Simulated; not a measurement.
Starting structure, OH put at a bridge W-W site (WC, P-6m2 (No. 187), (0 0 1) face):

```
CELL_PARAMETERS angstrom
2.89841 0.00000 0.00000
-1.44921 2.51010 0.00000
0.00000 0.00000 26.94903
ATOMIC_POSITIONS crystal
C 0.66667 0.33333 0.31541
W 0.00000 0.00000 0.36787
C 0.66667 0.33333 0.42033
W 0.00000 0.00000 0.47258
C 0.66667 0.33333 0.52614
W 0.00000 0.00000 0.57628
O 0.50000 0.00000 0.64233
H 0.38015 0.03103 0.67499
```

Computed with an electronic-structure code, DFT PBEsol, scalar-relativistic, plane waves, PAW. Plane waves to 420 eV, a k mesh through Γ of 12×12×1 on the computed 8-atom cell and Gaussian smearing (0.10 eV); no spin polarisation. A dipole correction removes the field between periodic images along c.

Atoms 1, 2, 3 (counted from 1) are held. The cell is fixed. Force threshold 0.03 eV/Å.

```csv
step,E − E_final (eV),largest force (eV/Å)
1,0.764,2.635
2,0.487,1.543
3,0.349,1.123
4,0.226,0.880
5,0.103,1.241
6,0.014,0.325
7,0.003,0.232
8,0.000,0.061
9,0.000,0.017
```

Q: What is the final structure?

A:
```
CELL_PARAMETERS angstrom
2.89841 0.00000 0.00000
-1.44921 2.51010 0.00000
0.00000 0.00000 26.94903
ATOMIC_POSITIONS crystal
C 0.66667 0.33333 0.31541
W 0.00000 0.00000 0.36787
C 0.66667 0.33333 0.42033
W 0.99889 0.99782 0.47245
C 0.66538 0.33081 0.52630
W 0.99562 0.99130 0.57650
O 0.50928 0.01863 0.63646
H 0.67834 0.35677 0.65481
```

The end is the local minimum or symmetric point that this start leads to. The slab is only 7.1 Å thick, so the energy isn't converged with thickness.

Spin–orbit coupling is left out, which can shift energies with elements as heavy as these. Spin polarisation was left out, and a magnetic state may lie lower.

Cost: 1 run of about 5.1 core-minutes, on Intel Xeon 6975P-C (Granite Rapids) (shared hosts).